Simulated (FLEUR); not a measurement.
# Nb (Im-3m) in FLEUR: further runs, part 2 of 2

FLEUR MaX-R8.1 (later development tree). Earlier steps stand in the parts before.

## Step 3: Band structure, r2SCAN

The input, inp.xml:

```xml
<?xml version="1.0" encoding="UTF-8" standalone="no"?>
<fleurInput fleurInputVersion="0.39">
   <comment>
      Nb                                                                                                  
   </comment>
   <calculationSetup>
      <cutoffs Kmax="4.1" Gmax="12.7" GmaxXC="12.7" numbands="0"/>
      <scfLoop itmax="80" minDistance="0.0001" maxIterBroyd="30" imix="Anderson" alpha="0.05" precondParam="0.0" spinf="2.0" sdNocoIR="T"/>
      <coreElectrons ctail="F" frcor="F" kcrel="0" coretail_lmax="0"/>
      <xcFunctional name="LibXC" relativisticCorrections="F">
         <LibXCName exchange="mgga_x_r2scan" correlation="mgga_c_r2scan"/>
         <AuxGGA exchange="117" correlation="130"/>
      </xcFunctional>
      <magnetism jspins="1"/>
      <soc l_soc="F" theta="0.0" phi="0.0" spav="F"/>
      <expertModes spex="0" secvar="F"/>
      <geometryOptimization l_f="F" forcealpha="1.0" forcemix="BFGS" epsdisp="0.00001" epsforce="0.00001"/>
      <ldaU l_linMix="F" mixParam="0.05" spinf="1.0"/>
   </calculationSetup>
   <cell>
      <bzIntegration valenceElectrons="13.0" mode="hist" fermiSmearingEnergy="0.00183747">
         <kPointListSelection listName="default-1"/>
         <!-- k-points included here -->
         <xi:include xmlns:xi="http://www.w3.org/2001/XInclude" href="kpts.xml"> </xi:include>
      </bzIntegration>
      <!-- symmetry operations included here -->
      <xi:include xmlns:xi="http://www.w3.org/2001/XInclude" href="sym.xml"> </xi:include>
      <bulkLattice scale="1.0">
         <bravaisMatrix>
            <row-1>   -3.1444097850281700     3.1444097850281700     3.1444097850281700</row-1>
            <row-2>    3.1444097850281700    -3.1444097850281700     3.1444097850281700</row-2>
            <row-3>    3.1444097850281700     3.1444097850281700    -3.1444097850281700</row-3>
         </bravaisMatrix>
      </bulkLattice>
   </cell>
   <atomSpecies>
      <species name="Niobium (Nb)" element="Nb" atomicNumber="41">
         <mtSphere radius="2.52" gridPoints="833" logIncrement="0.015"/>
         <atomicCutoffs lmax="10" lnonsphr="10"/>
         <electronConfig flipSpins="F">
            <coreConfig>(1s1/2) (2s1/2) (2p1/2) (2p3/2) (3s1/2) (3p1/2) (3p3/2) (3d3/2) (3d5/2)</coreConfig>
            <valenceConfig>(4s1/2) (4p1/2) (4p3/2) (5s1/2) (4d3/2) (4d5/2)</valenceConfig>
            <stateOccupation state="(5s1/2)" spinUp="0.500000" spinDown="0.500000"/>
            <stateOccupation state="(4d3/2)" spinUp="0.800000" spinDown="0.800000"/>
            <stateOccupation state="(4d5/2)" spinUp="1.200000" spinDown="1.200000"/>
         </electronConfig>
         <energyParameters s="5" p="5" d="4" f="4"/>
         <lo type="SCLO" l="0" n="4" eDeriv="0"/>
         <lo type="SCLO" l="1" n="4" eDeriv="0"/>
         <lo type="SCLO" l="1" n="4" eDeriv="1"/>
         <lo type="SCLO" l="2" n="4" eDeriv="2"/>
         <lo type="SCLO" l="3" n="4" eDeriv="2"/>
      </species>
   </atomSpecies>
   <atomGroups>
      <atomGroup species="Niobium (Nb)">
         <relPos label="                   1">.0000000000 .0000000000 .0000000000</relPos>
         <force calculate="T" relaxXYZ="TTT"/>
      </atomGroup>
   </atomGroups>
   <output dos="F" band="F" slice="F">
      <checks vchk="F" cdinf="F"/>
      <bandDOS minEnergy="-.5*Htr" maxEnergy="0.5*Htr" sigma="0.015" storeEVData="T"/>
      <vacuumDOS vacdos="F" integ="F" star="F" nstars="0" locx1="0.0" locy1="0.0" locx2="0.0" locy2="0.0" nstm="0" tworkf="0.0"/>
      <unfoldingBand unfoldBand="F" supercellX="1" supercellY="1" supercellZ="1"/>
      <plotting iplot="0" polar="F">
         <plot TwoD="T" vec1="  1.0  0.0  0.0" vec2="  0.0  1.0  0.0" vec3="  0.0  0.0  1.0" zero="  0.0  0.0  0.0" file="plot"/>
      </plotting>
      <chargeDensitySlicing numkpt="0" minEigenval="0.0" maxEigenval="0.0" nnne="0" pallst="F"/>
      <specialOutput eonly="F"/>
      <moessbauerParams electricFieldGradient="T" isomerShift="T" coreHyperfine="T" valenceHyperfine="T"/>
      <magneticCircularDichroism mcd="F" energyLo="-10.0" energyUp="0.0"/>
   </output>
  <!-- We include the file relax.xml here to enable relaxations (see documentation) -->
  <xi:include xmlns:xi="http://www.w3.org/2001/XInclude" href="relax.xml"> <xi:fallback/> </xi:include>
</fleurInput>
```

The input, crystal.txt:

```
Nb
&input cartesian=F /
-1.6639500000  1.6639500000  1.6639500000
1.6639500000  -1.6639500000  1.6639500000
1.6639500000  1.6639500000  -1.6639500000
1.8897261246
1.0 1.0 1.0

1
41 0.0000000000  0.0000000000  0.0000000000

&kpt div1=11 div2=11 div3=11 gamma=T /
```

The input, inp.xml (bands):

```
<?xml version="1.0" encoding="UTF-8" standalone="no"?>
<fleurInput fleurInputVersion="0.39">
   <comment>
      Nb                                                                                                  
   </comment>
   <calculationSetup>
      <cutoffs Kmax="4.1" Gmax="12.7" GmaxXC="12.7" numbands="0"/>
      <scfLoop itmax="80" minDistance="0.0001" maxIterBroyd="30" imix="Anderson" alpha="0.05" precondParam="0.0" spinf="2.0" sdNocoIR="T"/>
      <coreElectrons ctail="F" frcor="F" kcrel="0" coretail_lmax="0"/>
      <xcFunctional name="LibXC" relativisticCorrections="F">
         <LibXCName exchange="mgga_x_r2scan" correlation="mgga_c_r2scan"/>
         <AuxGGA exchange="117" correlation="130"/>
      </xcFunctional>
      <magnetism jspins="1"/>
      <soc l_soc="F" theta="0.0" phi="0.0" spav="F"/>
      <expertModes spex="0" secvar="F"/>
      <geometryOptimization l_f="F" forcealpha="1.0" forcemix="BFGS" epsdisp="0.00001" epsforce="0.00001"/>
      <ldaU l_linMix="F" mixParam="0.05" spinf="1.0"/>
   </calculationSetup>
   <cell>
      <bzIntegration valenceElectrons="13.0" mode="hist" fermiSmearingEnergy="0.00183747">
         <kPointListSelection listName="path-1"/>
         <!-- k-points included here -->
         <xi:include xmlns:xi="http://www.w3.org/2001/XInclude" href="kpts.xml"> </xi:include>
      </bzIntegration>
      <!-- symmetry operations included here -->
      <xi:include xmlns:xi="http://www.w3.org/2001/XInclude" href="sym.xml"> </xi:include>
      <bulkLattice scale="1.0">
         <bravaisMatrix>
            <row-1>   -3.1444097850281700     3.1444097850281700     3.1444097850281700</row-1>
            <row-2>    3.1444097850281700    -3.1444097850281700     3.1444097850281700</row-2>
            <row-3>    3.1444097850281700     3.1444097850281700    -3.1444097850281700</row-3>
         </bravaisMatrix>
      </bulkLattice>
   </cell>
   <atomSpecies>
      <species name="Niobium (Nb)" element="Nb" atomicNumber="41">
         <mtSphere radius="2.52" gridPoints="833" logIncrement="0.015"/>
         <atomicCutoffs lmax="10" lnonsphr="10"/>
         <electronConfig flipSpins="F">
            <coreConfig>(1s1/2) (2s1/2) (2p1/2) (2p3/2) (3s1/2) (3p1/2) (3p3/2) (3d3/2) (3d5/2)</coreConfig>
            <valenceConfig>(4s1/2) (4p1/2) (4p3/2) (5s1/2) (4d3/2) (4d5/2)</valenceConfig>
            <stateOccupation state="(5s1/2)" spinUp="0.500000" spinDown="0.500000"/>
            <stateOccupation state="(4d3/2)" spinUp="0.800000" spinDown="0.800000"/>
            <stateOccupation state="(4d5/2)" spinUp="1.200000" spinDown="1.200000"/>
         </electronConfig>
         <energyParameters s="5" p="5" d="4" f="4"/>
         <lo type="SCLO" l="0" n="4" eDeriv="0"/>
         <lo type="SCLO" l="1" n="4" eDeriv="0"/>
         <lo type="SCLO" l="1" n="4" eDeriv="1"/>
         <lo type="SCLO" l="2" n="4" eDeriv="2"/>
         <lo type="SCLO" l="3" n="4" eDeriv="2"/>
      </species>
   </atomSpecies>
   <atomGroups>
      <atomGroup species="Niobium (Nb)">
         <relPos label="                   1">.0000000000 .0000000000 .0000000000</relPos>
         <force calculate="T" relaxXYZ="TTT"/>
      </atomGroup>
   </atomGroups>
   <output dos="F" band="T" slice="F">
      <checks vchk="F" cdinf="F"/>
      <bandDOS minEnergy="-.5*Htr" maxEnergy="0.5*Htr" sigma="0.015" storeEVData="T"/>
      <vacuumDOS vacdos="F" integ="F" star="F" nstars="0" locx1="0.0" locy1="0.0" locx2="0.0" locy2="0.0" nstm="0" tworkf="0.0"/>
      <unfoldingBand unfoldBand="F" supercellX="1" supercellY="1" supercellZ="1"/>
      <plotting iplot="0" polar="F">
         <plot TwoD="T" vec1="  1.0  0.0  0.0" vec2="  0.0  1.0  0.0" vec3="  0.0  0.0  1.0" zero="  0.0  0.0  0.0" file="plot"/>
      </plotting>
      <chargeDensitySlicing numkpt="0" minEigenval="0.0" maxEigenval="0.0" nnne="0" pallst="F"/>
      <specialOutput eonly="F"/>
      <moessbauerParams electricFieldGradient="T" isomerShift="T" coreHyperfine="T" valenceHyperfine="T"/>
      <magneticCircularDichroism mcd="F" energyLo="-10.0" energyUp="0.0"/>
   </output>
  <!-- We include the file relax.xml here to enable relaxations (see documentation) -->
  <xi:include xmlns:xi="http://www.w3.org/2001/XInclude" href="relax.xml"> <xi:fallback/> </xi:include>
</fleurInput>
```

Potentials or basis: all-electron, FLAPW.

Started as:

```bash
$ inpgen -f crystal.txt -profile fastHighL
$ # inp.xml edited to the form shown
$ fleur_MPI
$ fleur_MPI   # second run, on inp.xml (bands)
```

It took 17 s on 1 thread of Arm Neoverse V2, shared host; peak memory 0.08 GiB.

The run converged. Its results:

| Property | Result |
| --- | --- |
| Free energy | -103965.4102 eV |
| Band gap along the path | none (metal or under the smearing width) |
| Valence electrons inside the program's atomic spheres | Nb 11.04 (radii Nb 2.52 bohr) |

Levels at the corners of the path, in eV from the Fermi level:
```csv
point,band 2,band 3,band 4,band 5,band 6,band 7,band 8,band 9,band 10,band 11
Γ,-30.75,-30.75,-30.75,-6.20,0.47,0.47,0.47,3.52,3.52,14.72
H,-31.67,-31.67,-31.67,-3.73,-3.73,5.72,5.72,5.72,9.34,9.34
N,-32.10,-31.17,-30.76,-3.78,-1.62,2.17,3.52,4.22,6.48,12.04
Γ,-30.75,-30.75,-30.75,-6.20,0.47,0.47,0.47,3.52,3.52,14.72
P,-31.43,-31.43,-31.43,-1.15,-1.15,-1.15,4.36,4.36,9.97,12.17
H,-31.67,-31.67,-31.67,-3.73,-3.73,5.72,5.72,5.72,9.34,9.34
P,-31.43,-31.43,-31.43,-1.15,-1.15,-1.15,4.36,4.36,9.97,12.17
N,-32.10,-31.17,-30.76,-3.78,-1.62,2.17,3.52,4.22,6.48,12.04
```

Core levels (eV from the Fermi level):
| atom | levels |
| --- | --- |
| 1 Nb | 1s1/2 -18797.3, 2s1/2 -2625.5, 2p1/2 -2408.7, 2p3/2 -2312.9, 3s1/2 -434.9, 3p1/2 -353.3, 3p3/2 -337.8, 3d3/2 -193.9, 3d5/2 -191.1 |

Caveat: the meta-GGA is that of a development version, with a GGA for the radial functions and cores and without core tails.

## Step 4: Equation of state, r2SCAN, 17.32 Å³/atom (volume scaled by 0.94)

inp.xml, as its differences from that of step 3:

```diff
@@ -27,3 +27,3 @@
       <xi:include xmlns:xi="http://www.w3.org/2001/XInclude" href="sym.xml"> </xi:include>
-      <bulkLattice scale="1.0">
+      <bulkLattice scale="0.9795861087">
          <bravaisMatrix>
@@ -37,3 +37,3 @@
       <species name="Niobium (Nb)" element="Nb" atomicNumber="41">
-         <mtSphere radius="2.52" gridPoints="833" logIncrement="0.015"/>
+         <mtSphere radius="2.47" gridPoints="833" logIncrement="0.015"/>
          <atomicCutoffs lmax="10" lnonsphr="10"/>
```

Started as:

```bash
$ inpgen -f crystal.txt -profile fastHighL
$ # inp.xml edited to the form shown
$ fleur_MPI
```

Wall time 14 s (1 thread of Arm Neoverse V2, shared host); peak memory 0.08 GiB.

The run converged. Its results:

```
Free energy                                           : -103965.3937 eV
Band gap on the k mesh                                : none (metal or under the smearing width)
Valence electrons inside the program's atomic spheres : Nb 11.01 (radii Nb 2.47 bohr)
```

Caveat: the meta-GGA is that of a development version, with a GGA for the radial functions and cores and without core tails.

## Step 5: Equation of state, r2SCAN, 17.69 Å³/atom (volume scaled by 0.96)

inp.xml, as its differences from that of step 4:

```diff
@@ -27,3 +27,3 @@
       <xi:include xmlns:xi="http://www.w3.org/2001/XInclude" href="sym.xml"> </xi:include>
-      <bulkLattice scale="0.9795861087">
+      <bulkLattice scale="0.9864848297">
          <bravaisMatrix>
```

Started as:

```bash
$ inpgen -f crystal.txt -profile fastHighL
$ # inp.xml edited to the form shown
$ fleur_MPI
```

Wall time 15 s (1 thread of Arm Neoverse V2, shared host); peak memory 0.08 GiB.

It converged, with:

```yaml
Free_energy: -103965.4082 eV
Band_gap_on_the_k_mesh: none (metal or under the smearing width)
Valence_electrons_inside_the_program's_atomic_spheres: Nb 10.96 (radii Nb 2.47 bohr)
```

Caveat: the meta-GGA is that of a development version, with a GGA for the radial functions and cores and without core tails.

## Step 6: Equation of state, r2SCAN, 18.43 Å³/atom

inp.xml, as its differences from that of step 5:

```diff
@@ -27,3 +27,3 @@
       <xi:include xmlns:xi="http://www.w3.org/2001/XInclude" href="sym.xml"> </xi:include>
-      <bulkLattice scale="0.9864848297">
+      <bulkLattice scale="1.0000000000">
          <bravaisMatrix>
```

Potentials or basis: all-electron, FLAPW.

Started as:

```bash
$ inpgen -f crystal.txt -profile fastHighL
$ # inp.xml edited to the form shown
$ fleur_MPI
```

Wall time 14 s (1 thread of Arm Neoverse V2, shared host); peak memory 0.08 GiB.

It converged, with:

- Free energy: -103965.4104 eV
- Band gap on the k mesh: none (metal or under the smearing width)
- Valence electrons inside the program's atomic spheres: Nb 10.89 (radii Nb 2.47 bohr)

Caveat: the meta-GGA is that of a development version, with a GGA for the radial functions and cores and without core tails.

## Step 7: Equation of state, r2SCAN, 19.17 Å³/atom (volume scaled by 1.04)

inp.xml, as its differences from that of step 6:

```diff
@@ -27,3 +27,3 @@
       <xi:include xmlns:xi="http://www.w3.org/2001/XInclude" href="sym.xml"> </xi:include>
-      <bulkLattice scale="1.0000000000">
+      <bulkLattice scale="1.0131594038">
          <bravaisMatrix>
```

Started as:

```bash
$ inpgen -f crystal.txt -profile fastHighL
$ # inp.xml edited to the form shown
$ fleur_MPI
```

Wall time 16 s (1 thread of Arm Neoverse V2, shared host); peak memory 0.08 GiB.

Results (log left out):

```
Free energy                                           : -103965.3815 eV
Band gap on the k mesh                                : none (metal or under the smearing width)
Valence electrons inside the program's atomic spheres : Nb 10.83 (radii Nb 2.47 bohr)
```

Caveat: the meta-GGA is that of a development version, with a GGA for the radial functions and cores and without core tails.

## Step 8: Equation of state, r2SCAN, 19.53 Å³/atom (volume scaled by 1.06)

inp.xml, as its differences from that of step 7:

```diff
@@ -27,3 +27,3 @@
       <xi:include xmlns:xi="http://www.w3.org/2001/XInclude" href="sym.xml"> </xi:include>
-      <bulkLattice scale="1.0131594038">
+      <bulkLattice scale="1.0196128224">
          <bravaisMatrix>
```

Started as:

```bash
$ inpgen -f crystal.txt -profile fastHighL
$ # inp.xml edited to the form shown
$ fleur_MPI
```

Wall time 17 s (1 thread of Arm Neoverse V2, shared host); peak memory 0.08 GiB.

The run converged. Its results:

```
Free energy                                           : -103965.3571 eV
Band gap on the k mesh                                : none (metal or under the smearing width)
Valence electrons inside the program's atomic spheres : Nb 10.80 (radii Nb 2.47 bohr)
```

Caveat: the meta-GGA is that of a development version, with a GGA for the radial functions and cores and without core tails.

## Step 9: Equation of state, r2SCAN

Potentials or basis: all-electron, FLAPW.

This step only gathers the single runs of the series.

What came out:

* Equilibrium volume: 18.10 Å³/atom
* Bulk modulus: 179 GPa

Energy against volume, from the lowest point:
| volume (Å³/atom) | energy (meV/atom) |
| --- | --- |
| 17.322 | 16.78 |
| 17.691 | 2.23 |
| 18.428 | 0.00 |
| 19.165 | 28.94 |
| 19.534 | 53.36 |

Caveat: the meta-GGA is that of a development version, with a GGA for the radial functions and cores and without core tails.

## Step 10: Against experiment

Step 9. A measured bulk modulus of Nb is 169 GPa (quoted in “Pressure effects on the electronic structure and superconductivity of (TaNb)0.67(HfZrTi)0.33 high entropy alloy”, 2019, arxiv:1910.08312); the calculated 179 GPa misses it by +5.8 %. The fit is for a static lattice scaled at fixed shape and fixed fractional positions.
